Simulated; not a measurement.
## MgSc: the effect of functional

The system is MgSc.

```xyz
2
Lattice="3.5965 0.0000 0.0000 0.0000 3.5965 0.0000 0.0000 0.0000 3.5965" Properties=species:S:1:pos:R:3 pbc="T T T"
Sc    1.7982    1.7982    1.7982
Mg    0.0000    0.0000    0.0000
```

The cell comes from a database or a generator and needn't be the stable form of this composition.

Alike in all runs:

* Program: an electronic-structure code
* Task: band structure
* Potentials or basis: built-in PAW
* k mesh: 4 × 4 × 4
* Occupations: fermi-dirac, width 0.05 eV
* Spin: no spin polarisation

Q: One run gave: pressure -1.1 GPa. Which functional did it use?
A. r2SCAN
B. PBEsol
C. LDA

A: B.

```tsv
functional	cutoff	pressure (GPa)
LDA	420 eV (not typed: the program's choice for these potentials)	-3.2
PBEsol	420 eV (not typed: the program's choice for these potentials)	-1.1
r2SCAN	500 eV (not typed: the program's choice for these potentials)	0.4
```

Caveats: all runs use coarse meshes; the PAW data sets come from PBE, with cores solved anew for the run's functional, which leaves a small shift of forces and pressure.

Wall time of the runs with 2 atoms in the input: PBEsol band structure, 1.2 s; LDA band structure, 1.5 s; r2SCAN band structure, 2.5 s. They ran on 2 threads of Arm Neoverse V1. Each time covers all that its run computed. The hosts were shared, and the program was a development build.
